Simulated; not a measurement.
**SrC2: the effect of functional**

SrC2:

```xyz
3
Lattice="-2.0708 2.0708 3.4054 2.0708 -2.0708 3.4054 2.0708 2.0708 -3.4054" Properties=species:S:1:pos:R:3 pbc="T T T"
Sr    0.0000    0.0000    0.0000
C     0.0000    0.0000    4.0048
C     0.0000    0.0000    2.8061
```

The cell isn't the ideal one: volume scaled by 1.02.

Alike in all runs:

* Program: an electronic-structure code
* Task: single point
* Potentials or basis: all-electron LAPW, scalar-relativistic
* Basis error allowed: 0.002 eV/atom
* k mesh: 9 × 9 × 9
* Occupations: fermi-dirac, width 0.05 eV
* Spin: no spin polarisation

```csv
functional,cutoff,gap on the mesh (eV),pressure (GPa),largest force (eV/Å)
LDA,682 eV (chosen from the basis error),1.84,0.8,5.20
PBEsol,677 eV (chosen from the basis error),?,?,?
r2SCAN,676 eV (chosen from the basis error),2.34,4.1,5.13
```

What does the run with functional PBEsol give?

gap on the mesh 1.88 eV; pressure 3.2 GPa; largest force 5.79 eV/Å.

Caveats: an odd mesh through Γ misses points on the zone boundary, where band edges often lie; forces of over 1 eV/Å show positions far from the minimum, so gaps and moduli don't describe the material at rest.

Wall time of the runs with 3 atoms in the input: LDA single point, 52 s; PBEsol single point, 52 s; r2SCAN single point, 56 s. They ran on 2 threads of Arm Neoverse V1. Each time covers all that its run computed. The hosts were shared, and the program was a development build.
